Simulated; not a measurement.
SrFe2As2: computed properties

Computed with an electronic-structure code, DFT PBE, scalar-relativistic, plane waves, PAW.

Cutoff 420 eV; k points 10×10×10 on the computed 5-atom cell (Γ-centred); Gaussian smearing, width 0.10 eV; no spin polarisation.

The structure is relaxed at this level of theory with its symmetry kept. Whether it is the stable form of this composition wasn't checked.

Symmetry: I4/mmm, No. 139, tetragonal system. The conventional cell has a = 3.963 Å, b = 3.963 Å, c = 11.626 Å, α = 90.00°, β = 90.00°, γ = 90.00°. Around Sr (site symmetry 4/mmm) lie 8 As at 3.28 Å and 8 Fe at 3.52 Å. Fe (site symmetry -4m2) has 4 As at 2.31 Å as nearest neighbours. As (site symmetry 4mm) is surrounded by 4 Fe at 2.31 Å.

```json
{"Volume per atom": "18.26 Å³", "Formation energy from the elements' standard states (uncorrected)": "-0.534 eV/atom", "Kohn–Sham band gap": "none (metal)", "Density of states at the Fermi level": "2.79 states/eV per cell", "Löwdin character within 0.5 eV of the Fermi level": "Fe 3d 78 %, As 4p 12 %, unprojected 6 %", "Bader charges (e)": "Sr (1 in the cell) 1.36, Fe (2 in the cell) 0.13, As (2 in the cell) -0.81"}
```

Spin polarisation was left out, and a magnetic state may lie lower.

A ferromagnetic start lost its moments in a first run, so spin was left out; other magnetic orders weren't tried.

Time and hardware: 4 timed runs behind this took 2.9 to 70 s of wall time each, on one thread of AMD EPYC 9R45 (Zen 5), where recorded. Of these: PBE single point, 70 s. Launch command of the longest: `dft run input.yaml --threads 1 --pin off --max-ram 2560MiB --backend cpu --events-out ev --progress --plain --runs-dir out`. Some hosts were shared, and the program was a development build.
